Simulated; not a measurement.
The system is SiNi.

```
Ni Si
1.0
     5.17310    0.00000    0.00000
     0.00000    3.33810    0.00000
     0.00000    0.00000    5.60490
Ni Si
4 4
Direct
  0.99221 0.75000 0.81248
  0.50779 0.25000 0.31248
  0.49221 0.75000 0.68752
  0.00779 0.25000 0.18752
  0.67872 0.25000 0.91750
  0.82128 0.75000 0.41750
  0.17872 0.25000 0.58250
  0.32128 0.75000 0.08250
```

* Program: an electronic-structure code
* Task: relaxation of cell and atoms
* Functional: RPBE
* Dispersion: D3(BJ)
* Potentials or basis: built-in PAW
* Cutoff: 420 eV (not typed: the program's choice for these potentials)
* k mesh: 5 × 8 × 5
* Occupations: fermi-dirac, width 0.05 eV
* Spin: collinear spin, ferromagnetic start
* Starting moments: [1.0, 1.0, 1.0, 1.0, 0.0, 0.0, 0.0, 0.0] μB

At the start: volume 12.10 Å³/atom.

Where does the relaxation end?

It ends after 13 steps and the volume is 10.09 Å³/atom (-16.6 %); space group Pnma (No. 62, to 0.05 Å); moment 0.00 μB per cell.

The path:
| step | energy change (eV) | largest force (eV/Å) | volume (Å³) |
| --- | --- | --- | --- |
| 1 | 0.0000 | 0.2031 | 96.79 |
| 2 | -0.8797 | 0.1820 | 89.40 |
| 3 | -1.1348 | 0.2707 | 81.70 |
| 4 | -1.2541 | 0.1517 | 82.23 |
| 5 | -1.4063 | 0.1217 | 81.84 |
| 6 | -1.4672 | 0.3043 | 79.93 |
| 7 | -1.5039 | 0.1186 | 80.99 |
| 8 | -1.5140 | 0.0142 | 80.69 |
| 9 | -1.5141 | 0.0074 | 80.69 |
| 10 | -1.5142 | 0.0007 | 80.68 |
| 11 | -1.5141 | 0.0015 | 80.68 |
| 12 | -1.5144 | 0.0022 | 80.69 |
| 13 | -1.5144 | 0.0021 | 80.69 |

Final structure:
```yaml
crystal:
  lattice:
    - [4.72207, 0.00000, 0.00000]
    - [0.00000, 3.68153, 0.00000]
    - [0.00000, 0.00000, 4.64178]
  atoms:
    - { symbol: Ni, position: [0.96179, 0.75000, 0.83471] }
    - { symbol: Ni, position: [0.53821, 0.25000, 0.33471] }
    - { symbol: Ni, position: [0.46179, 0.75000, 0.66529] }
    - { symbol: Ni, position: [0.03821, 0.25000, 0.16529] }
    - { symbol: Si, position: [0.65229, 0.25000, 0.86521] }
    - { symbol: Si, position: [0.84771, 0.75000, 0.36521] }
    - { symbol: Si, position: [0.15229, 0.25000, 0.63479] }
    - { symbol: Si, position: [0.34771, 0.75000, 0.13479] }
```

The cell as given is a measured one (12.10 Å³/atom); RPBE+D3(BJ) puts the equilibrium volume -16.6 % from it, thermal expansion not counted.

Caveat: the volume moved by over 15 %; the plane-wave basis is chosen anew once the cell has moved, so the energies of steps on either side of that aren't comparable; the volume moved by -17 % from the deposited cell, more than functionals usually miss; pairwise dispersion overbinds metals, which lowers pressure and volume; the PAW data sets come from PBE, with cores solved anew for the run's functional, which leaves a small shift of forces and pressure; the starting moments weren't kept.

Run time: the RPBE+D3(BJ) cell relaxation behind this (8 atoms in its input) took 2.8 min of wall time on 4 threads of Arm Neoverse V1, with a peak memory of 0.73 GiB. Launch command: `dft run input.yaml --threads 4 --pin off --max-ram 11264MiB --backend cpu --events-out ev --progress --plain --runs-dir out`. The host was shared, and the program was a development build.
